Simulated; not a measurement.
**Al3Ni5: how the energy converges with the cutoff**

Al3Ni5, P1, a = 4.917 Å, b = 4.941 Å, c = 3.795 Å, α, β, γ = 90.4°, 89.5°, 96.6°. The program: PBE, PAW, cutoff varied, Γ-centred 6×6×8 mesh on 8 atoms, Gaussian smearing 0.10 eV; no spin polarisation. Single points at one geometry with displaced atoms, the cutoff alone changed; ΔE is the energy at zero smearing over the run at 600 eV. The runs up to 350 eV lie under the cutoff recommended for these PAW datasets.

| cutoff (eV) | ΔE (meV/atom) |
| --- | --- |
| 200 | 9517.16 |
| 250 | 1582.85 |
| 300 | ? |
| 350 | 15.07 |
| 420 | 1.40 |

Question: Assume ΔE falls exponentially with the cutoff, fit y = ln ΔE against x, the cutoff in eV, to the other rows, and predict the missing value.

Answer: y = 9.161, 7.367, 2.713, 0.336. Means x = 305.0, y = 4.8942; Σ(Δx)² = 29300, ΣΔxΔy = -1206; the slope is their ratio. y = 17.45 − 0.04117 x, a factor of ten per 56 eV. At 300 eV this gives ΔE = 163.86 meV/atom. The run gave 198.77, a ratio of 0.82. Between neighbouring rows the decay runs from a factor of ten per 45 eV to one per 68 eV, so one exponential is only a rough guide.

Cost: 6 runs of about 11 core-minutes in all, on Intel Xeon Processor @ 2.50GHz (Skylake/Cascade Lake) (shared hosts).